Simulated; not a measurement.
A plane-wave DFT run (scalar-relativistic PAW potentials unless the input names others): input and command.

```yaml
crystal:
  lattice:
    - [-4.2214347067, 0.0, 0.0]
    - [-2.1107173534, -3.6558696964, 0.0]
    - [0.0, 0.0, 15.4477823597]
  atoms:
    - { symbol: Cd, position: [0.0, 1.0, 0.2257246709] }
    - { symbol: Cd, position: [0.0, 1.0, 0.6771740128] }
    - { symbol: I, position: [0.3333333333, 0.3333333333, 0.7874548467] }
    - { symbol: I, position: [0.3333333333, 0.3333333333, 0.3360055048] }
    - { symbol: I, position: [0.6666666667, 0.6666666667, 0.1154438371] }
    - { symbol: I, position: [0.6666666667, 0.6666666667, 0.566893179] }
basis:
  ecutwfc: 420
kpoints:
  mp_grid: { grid: [1, 1, 1] }
hamiltonian:
  xc: pbesol
scf:
  occupations: { method: gaussian, width: 0.05 }
  max_iter: 60
output:
  forces: true
  eigenvalues: true
  stress: true
```

```bash
dft run input.yaml --threads 2 --pin off --max-ram 5120MiB --backend cpu --events-out ev --progress --plain --runs-dir out
```

Abridged log:
```
Pseudopotentials: kind: paw
Pseudopotential: Cd, paw, valence charge 20, recommended cutoff 420 eV (normal)
Pseudopotential: I, paw, valence charge 17, recommended cutoff 420 eV (normal)
Functional definition: PBEsol
Crystal: 6 atoms, lattice volume = 238.406 Å³
Basis set: ecut = 420 eV, 4629 PW (Γ), exchange–correlation on 60×60×216 points (8 copies of the dense FFT grid, shifted against one another)
Bands: 65, of which v1, the nominal top of the filled ones, is band 54 counted from 1 (53 counted from 0)
Symmetry: 12 space group operations
Space group: P-3m1 (ITA 164), of the structure as read, at distance tolerance 6.2e-5 Å
k-points: 1
Initial density: superposition of atomic densities (neutral atoms: chi_scale 0, normalization atom), corrected by the library's trained network
Initial wavefunctions: pseudopotential atomic-orbital guess
Functional: x = pbesol(κ = 0.804, μ = 0.12345679), c = pbesol(β = 0.046)
SCF iter   1: F=—  HF=-46085.003589 eV  |F-HF|=—  |Δ(HF+E_count)|=         —  Δρ=2.65e-2  dr2=3.08e0  ethr=1.77e-3  ⟨swp⟩=8.0  Hψ=279  notcnv=0
SCF iter   2: F=—  HF=-46084.400375 eV  |F-HF|=—  |Δ(HF+E_count)|=   6.03e-1  Δρ=1.39e-2  dr2=6.37e-1  ethr=1.77e-3  ⟨swp⟩=3.0  Hψ=93  notcnv=0  defer=7
SCF iter   3: F=—  HF=-46084.374104 eV  |F-HF|=—  |Δ(HF+E_count)|=   2.63e-2  Δρ=3.91e-3  dr2=4.60e-2  ethr=5.90e-4  ⟨swp⟩=3.0  Hψ=92  notcnv=0  defer=4
automatic band count: iteration 3 solves 62 bands in place of 65: the levels show a gap, and the empty bands left out lie too high to hold charge; the band table lists the bands solved (type scf.n_extra_bands for more)
SCF iter   4: F=—  HF=-46084.404862 eV  |F-HF|=—  |Δ(HF+E_count)|=   3.08e-2  Δρ=1.11e-3  dr2=4.74e-3  ethr=4.26e-5  ⟨swp⟩=3.0  Hψ=103  notcnv=0  defer=4
SCF iter   5: F=—  HF=-46084.410098 eV  |F-HF|=—  |Δ(HF+E_count)|=   5.24e-3  Δρ=4.47e-4  dr2=4.94e-4  ethr=4.39e-6  ⟨swp⟩=2.0  Hψ=88  notcnv=0  defer=4
SCF iter   6: F=—  HF=-46084.410330 eV  |F-HF|=—  |Δ(HF+E_count)|=   2.32e-4  Δρ=8.86e-5  dr2=5.52e-5  ethr=4.57e-7  ⟨swp⟩=2.0  Hψ=110  notcnv=0  defer=4
SCF iter   7: F=—  HF=-46084.410147 eV  |F-HF|=—  |Δ(HF+E_count)|=   1.83e-4  Δρ=3.73e-5  dr2=1.27e-5  ethr=5.11e-8  ⟨swp⟩=2.0  Hψ=104  notcnv=0  defer=4
SCF iter   8: F=—  HF=-46084.410151 eV  |F-HF|=—  |Δ(HF+E_count)|=   3.77e-6  Δρ=1.56e-5  dr2=1.77e-6  ethr=1.18e-8  ⟨swp⟩=2.0  Hψ=70  notcnv=0  defer=4
SCF iter   9: F=—  HF=-46084.410152 eV  |F-HF|=—  |Δ(HF+E_count)|=   1.32e-6  Δρ=8.21e-6  dr2=2.97e-7  ethr=1.63e-9  ⟨swp⟩=2.0  Hψ=84  notcnv=0  defer=4
SCF iter  10: F=-46084.410153 eV  HF=-46084.410153 eV  |F-HF|=7.54e-8  |Δ(HF+E_count)|=   2.67e-7  Δρ=2.81e-6  dr2=3.46e-8  ethr=9.26e-11  ⟨swp⟩=14.0  Hψ=274  notcnv=0
SCF 1 converged in 10 iterations: F = -46084.410153 eV  dr2 = 3.46e-8
SCF converged after 10 iterations
Free energy (F): -46084.410153 eV
Harris-Foulkes:  -46084.410153 eV  (|F-HF|=7.54e-8)
Internal energy: -46084.410153 eV  (E = F + TS)
E sigma→0 (E₀):  -46084.410153 eV
Fermi energy:    6.507197 eV
--- Forces (eV/Å), atoms counted from 1 ---
  atom   1  Cd     0.00000000     0.00000000    -0.03905995
  atom   2  Cd     0.00000000     0.00000000     0.03905995
  atom   3  I      0.00000000     0.00000000     1.40906205
  atom   4  I      0.00000000     0.00000000     1.27924511
  atom   5  I      0.00000000     0.00000000    -1.40906205
  atom   6  I      0.00000000     0.00000000    -1.27924511
--- Stress (GPa, compression-positive) ---
       21.357131       0.000000       0.000000
        0.000000      21.357131       0.000000
        0.000000       0.000000       7.274631
  P = ⅓ Tr σ = 16.6630 GPa (166.630 kbar)
```

Task: What should be changed?

Result: The fault is one k-point for a small cell (kpoints.mp_grid.grid: [7, 7, 2] → [1, 1, 1], the first being the value of the sound run). Setting it back cures it. The run converged all the same, with an energy at zero smearing 2.7 eV/atom above the reference's, pressure 16.66 GPa, largest force 1.409 eV/Å, gap on the mesh 2.17 eV, so convergence alone doesn't show that an input is right. A reference run from the same start on usual settings converged with pressure -0.03 GPa, largest force 0.007 eV/Å, gap on the mesh 2.43 eV.

The run took 1.2 s on 2 threads of Intel(R) Xeon(R) CPU @ 2.80GHz (Skylake/Cascade Lake), on a shared host, peak memory 0.43 GiB.